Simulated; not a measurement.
The system is Sr2CuO3.

```xyz
6
Lattice="-1.7425 1.9560 6.3440 1.7425 -1.9560 6.3440 1.7425 1.9560 -6.3440" Properties=species:S:1:pos:R:3 pbc="T T T"
Sr    0.0000    1.9560    4.4713
Sr    1.7425    0.0000    1.8727
Cu    0.0000    1.9560    0.0000
O     0.0000    0.0000    0.0000
O     0.0000    1.9560    1.9540
O     1.7425    0.0000    4.3900
```

Base run:

```yaml
Program: an electronic-structure code
Functional: PBEsol
Potentials_or_basis: built-in PAW
Cutoff: "420 eV (not typed: the program's choice for these potentials)"
k_mesh: 10 × 10 × 10
Occupations: fermi-dirac, width 0.05 eV
Spin: no spin polarisation
```

Its results: band gap on the k mesh none (metal or under the smearing width); pressure -2.1 GPa; largest force 0.165 eV/Å.

Q: The run is repeated on the same cell with these changes: functional from PBEsol to LDA. What comes out?

A: Band gap on the k mesh none (metal or under the smearing width); pressure -6.3 GPa; largest force 0.190 eV/Å.

LDA binds more tightly than PBEsol, so the same cell stands under less pressure.

Caveats: an odd number of electrons without spin polarisation forces a metal; a magnetic or distorted state may lie lower; the run has no spin polarisation; semilocal functionals often make such compounds metallic where correlation or magnetic order opens a gap, which also shifts bond lengths; the PAW data sets come from PBE, with cores solved anew for the run's functional, which leaves a small shift of forces and pressure.

Wall times with 6 atoms in the input: LDA band structure, 20 s; PBEsol band structure, 20 s. They ran on 2 threads of Intel Xeon Platinum 8488C (Sapphire Rapids). Launch command: `dft run input.yaml --threads 2 --pin off --max-ram 5632MiB --backend cpu --events-out ev --progress --plain --runs-dir out`. This isn't a like-for-like benchmark. The hosts were shared with other jobs. The program was a development build.
